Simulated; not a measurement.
A plane-wave DFT run (scalar-relativistic PAW potentials unless the input names others): input and command.

```yaml
crystal:
  lattice:
    - [0.0, 4.5874128479, 5.2502110742]
    - [2.9366149061, 0.0, 5.2502110742]
    - [2.9366149061, 4.5874128479, 0.0]
  atoms:
    - { symbol: Ca, position: [0.75, 0.75, 0.75] }
    - { symbol: Ca, position: [0.5, 0.5, 0.5] }
    - { symbol: B, position: [0.0733390844, 0.4266609156, 0.0733390844] }
    - { symbol: B, position: [0.4266609156, 0.0733390844, 0.4266609156] }
    - { symbol: B, position: [0.1766609156, 0.8233390844, 0.1766609156] }
    - { symbol: B, position: [0.8233390844, 0.1766609156, 0.8233390844] }
    - { symbol: Rh, position: [0.1202978598, 0.1202978598, 0.3797021402] }
    - { symbol: Rh, position: [0.3797021402, 0.3797021402, 0.1202978598] }
    - { symbol: Rh, position: [0.1297021402, 0.1297021402, 0.8702978598] }
    - { symbol: Rh, position: [0.8702978598, 0.8702978598, 0.1297021402] }
basis:
  ecutwfc: 420
kpoints:
  mp_grid: { grid: [8, 8, 8] }
hamiltonian:
  xc: pbesol
scf:
  occupations: { method: tetrahedron_uncorrected }
  lower_state_search: light
output:
  forces: true
  eigenvalues: true
  stress: true
```

```bash
dft run input.yaml --threads 1 --pin off --max-ram 2560MiB --backend cpu --events-out ev --progress --plain --runs-dir out
```

Abridged log:
```
Basis set: ecut = 420 eV, 2767 PW (Γ), exchange–correlation on 96×90×80 points (8 copies of the dense FFT grid, shifted against one another)
Bands: 60, of which v1, the nominal top of the filled ones, is band 50 counted from 1 (49 counted from 0)
Symmetry: 8 space group operations
k-points: 95 of 512
SCF iter   1: F=—  HF=-29559.245148 eV  |F-HF|=—  |Δ(HF+E_count)|=         —  Δρ=5.82e-3  dr2=4.30e-2  ethr=1.77e-3  ⟨swp⟩=7.9  Hψ=23639  notcnv=0  defer=20
SCF iter   2: F=—  HF=-29559.237711 eV  |F-HF|=—  |Δ(HF+E_count)|=   7.44e-3  Δρ=2.66e-3  dr2=1.01e-2  ethr=4.30e-5  ⟨swp⟩=2.3  Hψ=9329  notcnv=0  defer=302
SCF iter   3: F=—  HF=-29559.235436 eV  |F-HF|=—  |Δ(HF+E_count)|=   2.28e-3  Δρ=9.93e-4  dr2=1.77e-3  ethr=1.01e-5  ⟨swp⟩=2.0  Hψ=8516  notcnv=0  defer=302
SCF iter   4: F=—  HF=-29559.235057 eV  |F-HF|=—  |Δ(HF+E_count)|=   3.79e-4  Δρ=2.31e-4  dr2=1.04e-4  ethr=1.77e-6  ⟨swp⟩=2.3  Hψ=8561  notcnv=0  defer=302
SCF iter   5: F=—  HF=-29559.235044 eV  |F-HF|=—  |Δ(HF+E_count)|=   1.31e-5  Δρ=7.77e-5  dr2=1.81e-5  ethr=1.04e-7  ⟨swp⟩=3.3  Hψ=8935  notcnv=0  defer=302
SCF iter   6: F=—  HF=-29559.235180 eV  |F-HF|=—  |Δ(HF+E_count)|=   1.35e-4  Δρ=5.09e-5  dr2=3.62e-6  ethr=1.81e-8  ⟨swp⟩=3.0  Hψ=8880  notcnv=0  defer=302
SCF iter   7: F=—  HF=-29559.235179 eV  |F-HF|=—  |Δ(HF+E_count)|=   5.01e-7  Δρ=1.29e-5  dr2=1.97e-7  ethr=3.62e-9  ⟨swp⟩=2.0  Hψ=7972  notcnv=0  defer=302
SCF iter   8: F=-29559.235179 eV  HF=-29559.235179 eV  |F-HF|=1.67e-9  |Δ(HF+E_count)|=   1.46e-8  Δρ=3.21e-6  dr2=9.13e-9  ethr=1.00e-10  ⟨swp⟩=7.3  Hψ=21805  notcnv=0
SCF 1 converged in 8 iterations: F = -29559.235179 eV  dr2 = 9.13e-9
SCF converged after 8 iterations
Free energy (F): -29559.235179 eV
Harris-Foulkes:  -29559.235179 eV  (|F-HF|=1.67e-9)
Internal energy: -29559.235165 eV  (E = F + TS)
E sigma→0 (E₀):  -29559.235179 eV
Entropy (-TS):   -0.000015 eV (-0.001 meV/atom)
Fermi energy:    13.665411 eV
--- Forces (eV/Å), atoms counted from 1 ---
  atom   1  Ca     0.00000000     0.00000000     0.00000000
  atom   2  Ca     0.00000000     0.00000000     0.00000000
  atom   3  B      0.00000000     0.00853223     0.00000000
  atom   4  B      0.00000000    -0.00853223     0.00000000
  atom   5  B      0.00000000    -0.00853223     0.00000000
  atom   6  B      0.00000000     0.00853223     0.00000000
  atom   7  Rh     0.00000000     0.00000000     0.01790654
  atom   8  Rh     0.00000000     0.00000000    -0.01790654
  atom   9  Rh     0.00000000     0.00000000    -0.01790654
  atom  10  Rh     0.00000000     0.00000000     0.01790654
--- Stress (GPa, compression-positive) ---
        0.001847       0.000000       0.000000
        0.000000      -0.057735       0.000000
        0.000000       0.000000       0.119486
  P = ⅓ Tr σ = 0.0212 GPa (0.212 kbar)
```

Apart from outputs, empty bands and the relaxation, which only the reference makes, the input differs from a reference run on usual settings in scf.lower_state_search: not typed → "light"; scf.occupations.width: 0.1 → not typed; scf.occupations.method: "gaussian" → "tetrahedron_uncorrected". The reference, at the same geometry, ended its own course with pressure 0.00 GPa, largest force 0.000 eV/Å, no gap on the mesh. This run converged in 8 SCF iterations with an energy at zero smearing 1.19 meV/atom above the reference's, pressure 0.02 GPa, largest force 0.018 eV/Å, no gap on the mesh.

Time: 14 s on 1 thread of AMD EPYC 9R45 96-Core Processor (Zen 5) (shared host), peak memory 0.84 GiB.